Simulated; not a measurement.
The system is CrSBr.

```
Br Cr S
1.0
     3.54046    0.00000    0.00000
     0.00000    4.75547    0.00000
     0.00000    0.00000    8.39404
Br Cr S
2 2 2
Direct
  0.50000 0.50000 0.33404
  0.00000 0.00000 0.66596
  0.00000 0.50000 0.12126
  0.50000 0.00000 0.87874
  0.00000 0.00000 0.07050
  0.50000 0.50000 0.92950
```

The cell is a database's computed one.

| Quantity | Value |
| --- | --- |
| Program | unnamed code |
| Task | relaxation of cell and atoms |
| Functional | LDA |
| Potentials or basis | built-in PAW |
| Cutoff | 420 eV (not typed: the program's choice for these potentials) |
| k mesh | 8 × 6 × 3 |
| Occupations | fermi-dirac, width 0.05 eV |
| Spin | collinear spin, ferromagnetic start |
| Starting moments | [0.0, 0.0, 3.0, 3.0, 0.0, 0.0] μB |
| Hubbard terms | Cr d U = 5 eV |

At the start: volume 23.55 Å³/atom.

Q: Where does the relaxation end?

A: It ends after 8 steps and the volume is 21.58 Å³/atom (-8.4 %); space group Pmmn (No. 59, to 0.05 Å); moment 6.00 μB per cell.

The path:
```csv
step,energy change (eV),largest force (eV/Å),volume (Å³)
1,0.0000,0.1688,141.33
2,-0.0360,0.0435,134.54
3,-0.0510,0.0885,128.82
4,-0.0550,0.0764,129.62
5,-0.0562,0.0263,129.39
6,-0.0563,0.0009,129.50
7,-0.0540,0.0009,129.50
8,-0.0540,0.0009,129.50
```

Final structure:
```
CELL_PARAMETERS angstrom
3.53509 0.00000 0.00000
0.00000 4.72374 0.00000
0.00000 0.00000 7.75478
ATOMIC_POSITIONS crystal
Br 0.50000 0.50000 0.35933
Br 0.00000 0.00000 0.64067
Cr 0.00000 0.50000 0.13220
Cr 0.50000 0.00000 0.86780
S 0.00000 0.00000 0.07539
S 0.50000 0.50000 0.92461
```

Caveat: the magnetic or orbital state may not be the lowest; the plane-wave basis is chosen anew once the cell has moved, so the energies of steps on either side of that aren't comparable; only a ferromagnetic start was run, and an antiferromagnetic order may lie lower in energy; the PAW data sets come from PBE, with cores solved anew for the run's functional, which leaves a small shift of forces and pressure.

Timing: the LDA+U cell relaxation behind this (6 atoms in its input) needed 2.8 min of wall time on 2 threads of Arm Neoverse V1, with a peak memory of 0.79 GiB. Command: `dft run input.yaml --threads 2 --pin off --max-ram 5632MiB --backend cpu --events-out ev --progress --plain --runs-dir out`. The host was shared, so the time is rough. The program was a development build.
